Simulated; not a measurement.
BaVO3:

```
Ba V O
1.0
     3.98249    0.00000    0.00000
     0.00000    3.98249    0.00000
     0.00000    0.00000    3.98249
Ba V O
1 1 3
Direct
  0.00000 0.00000 0.00000
  0.50000 0.50000 0.50000
  0.50000 0.50000 0.00000
  0.00000 0.50000 0.50000
  0.50000 0.00000 0.50000
```

The cell comes from a database or a generator and needn't be the stable form of this composition.

- Program: an electronic-structure code
- Task: relaxation of cell and atoms
- Functional: PBEsol
- Potentials or basis: built-in PAW
- Cutoff: 420 eV (not typed: the program's choice for these potentials)
- k mesh: 5 × 5 × 5
- Occupations: fermi-dirac, width 0.05 eV
- Spin: collinear spin, ferromagnetic start
- Starting moments: [0.0, 2.0, 0.0, 0.0, 0.0] μB

At the start: volume 12.63 Å³/atom.

Q: Where does the relaxation end?

A: It ends after 6 steps and the volume is 11.87 Å³/atom (-6.0 %); space group Pm-3m (No. 221, to 0.05 Å); moment 0.76 μB per cell.

Step by step:
```
step  energy change (eV)  largest force (eV/Å)  volume (Å³)
   1              0.0000                0.0000        63.16
   2             -0.1392                0.0000        59.43
   3             -0.1391                0.0000        59.47
   4             -0.1280                0.0000        59.47
   5             -0.1285                0.0000        59.36
   6             -0.1285                0.0000        59.36
```

Final structure:
```xyz
5
Lattice="3.9010 0.0000 0.0000 0.0000 3.9010 0.0000 0.0000 0.0000 3.9010" Properties=species:S:1:pos:R:3 pbc="T T T"
Ba    0.0000    0.0000    0.0000
V     1.9505    1.9505    1.9505
O     1.9505    1.9505    0.0000
O     0.0000    1.9505    1.9505
O     1.9505    0.0000    1.9505
```

Caveat: the plane-wave basis is chosen anew once the cell has moved, so the energies of steps on either side of that aren't comparable; the pressure holds a Pulay correction of +0.7 GPa for the finite cutoff; the PAW data sets come from PBE, with cores solved anew for the run's functional, which leaves a small shift of forces and pressure.

Run time: the PBEsol cell relaxation behind this (5 atoms in its input) took 11 s of wall time on 2 threads of Arm Neoverse V1, with a peak memory of 0.36 GiB. Command: `dft run input.yaml --threads 2 --pin off --max-ram 5632MiB --backend cpu --events-out ev --progress --plain --runs-dir out`. The host was shared, and the program was a development build.
